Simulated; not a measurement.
**Trends among crystals of one structure type (P6_3/mmc)**

All 3 crystals share space group P6_3/mmc (No. 194) and the same kinds of sites, 6 atoms in the primitive cell. They are database entries and needn't be the stable phases. The set is a selection: crystals with unstable modes on a coarse mesh or in a metal were left out. Cells are relaxed by PAW under the functional.

Quantity: harmonic phonons by finite displacements (no LO-TO term; negative means unstable), on a 1×1×1 q mesh. Level: r²SCAN, all-electron LAPW, scalar-relativistic.

```
crystal      cell (conventional)  k mesh  smearing (eV)
  Te₂Mo  a = 3.564, c = 14.725 Å   6×6×2           none
  MoSe₂  a = 3.320, c = 13.639 Å   6×6×2           none
   WSe₂  a = 3.315, c = 13.713 Å   6×6×2           none
```

Question: Rank them by highest mode, lowest first.
A. MoSe₂
B. Te₂Mo
C. WSe₂

Answer: B (291 cm⁻¹), C (307 cm⁻¹), A (353 cm⁻¹).

All values:

```csv
crystal,highest mode (cm⁻¹),lowest optical at Γ (cm⁻¹)
Te₂Mo,291,16.8
MoSe₂,353,17.2
WSe₂,307,14.7
```

Keep in mind: no dispersion correction, so the spacing and stiffness between layers or molecules are poor; zone-boundary modes aren't tested; no spin-orbit coupling on heavy atoms (WSe₂).

Run times: 3 of the runs behind this (r2SCAN phonon) took 4.7 to 10 min of wall time each, on 2 threads of various Arm Neoverse and Intel Xeon processors. Launch command: `dft run input.yaml --threads 2 --pin off --max-ram 6144MiB --backend cpu --events-out ev --progress --plain --runs-dir out`. The hosts were shared, so the times are rough. The program was a development build.
